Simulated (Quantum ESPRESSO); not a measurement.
Runs of Quantum ESPRESSO 7.5 on TlCl. The structure is cubic, space group Pm-3m (No. 221). Conventional cell: a = 3.834 Å, b = 3.834 Å, c = 3.834 Å, α = 90.00°, β = 90.00°, γ = 90.00°. Tl (site symmetry m-3m) is surrounded by 8 Cl at 3.32 Å. Around Cl (site symmetry m-3m) lie 8 Tl at 3.32 Å. 

| task | level | potentials or basis | spin | cell | k mesh | cutoff (eV) | iterations | form of the LDA correlation | mesh quality | pressure (GPa) |
| --- | --- | --- | --- | --- | --- | --- | --- | --- | --- | --- |
| energy-loss spectrum | LDA | GBRV 1.5 LDA | off | cell strained at random at fixed volume | 2 × 2 × 2, shifted | 612 | 200 | PZ81 | coarse | -4.0 |
| dielectric tensor | PBE | PseudoDojo 0.4 FR PBE standard | SOC, no magnetisation | as given | 6 × 6 × 6, shifted | 844 | - | - | not flagged | 1.1 |
| dielectric tensor | PBE | PseudoDojo 0.4.1 SR PBE standard | off | as given | 6 × 6 × 6, shifted | 844 | - | - | not flagged | 1.2 |
| energy-loss spectrum | PBE | SG15 PBE 1.2 | off | as given | 2 × 2 × 2, shifted | 844 | 200 | - | coarse | (a) |
| energy-loss spectrum | LDA | PseudoDojo 0.4.1 SR LDA standard | off | as given | 2 × 2 × 2, shifted | 844 | 300 | PW92 | coarse | -3.8 |

Alike in all rows: smearing fermi-dirac 0.05 eV.

Question: Estimate the missing entries.

Answer: (a) 0.6.

Caveats: some runs use coarse meshes; the Lanczos chain is short for so many electrons, so humps in the spectrum may be artefacts (some runs); this potential file gives levels or pressures that part from those of other sets (some runs).

Run times: 5 timed runs behind this (inputs of 2 atoms) took 20 s to 4.3 min of wall time each (median 60 s), on one thread of Arm Neoverse V1 or Arm Neoverse V2. The hosts were shared, so the times are rough.
